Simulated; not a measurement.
CaAs2Pd2:

```xyz
5
Lattice="-2.1549 2.1549 5.1134 2.1549 -2.1549 5.1134 2.1549 2.1549 -5.1134" Properties=species:S:1:pos:R:3 pbc="T T T"
Pd    2.1549    0.0000    2.5567
Pd    0.0000    2.1549    2.5567
As    0.0000    0.0000    6.3432
As    0.0000    0.0000    3.8836
Ca    0.0000    0.0000    0.0000
```

The cell is a database's computed one.

Base run:

- Program: an electronic-structure code
- Functional: LDA
- Potentials or basis: built-in PAW
- Cutoff: 420 eV (not typed: the program's choice for these potentials)
- k mesh: 9 × 9 × 9
- Occupations: fermi-dirac, width 0.05 eV
- Spin: no spin polarisation

Its results: band gap on the k mesh none (metal or under the smearing width); pressure -5.7 GPa; largest force 0.384 eV/Å.

Q: The run is repeated on the same cell with these changes: functional from LDA to PBEsol. What comes out?

A: Band gap on the k mesh none (metal or under the smearing width); pressure -2.7 GPa; largest force 0.242 eV/Å.

PBEsol binds less tightly than LDA, so the same cell stands under more pressure.

Caveats: the PAW data sets come from PBE, with cores solved anew for the run's functional, which leaves a small shift of forces and pressure; the density of states is complete only up to the lowest level of the last band computed.

Cost: two timed runs behind this (inputs of 5 atoms) took 41 s of wall time each, on 2 threads of Arm Neoverse V1. Launch command: `dft run input.yaml --threads 2 --pin off --max-ram 5632MiB --backend cpu --events-out ev --progress --plain --runs-dir out`. The hosts were shared, and the program was a development build.
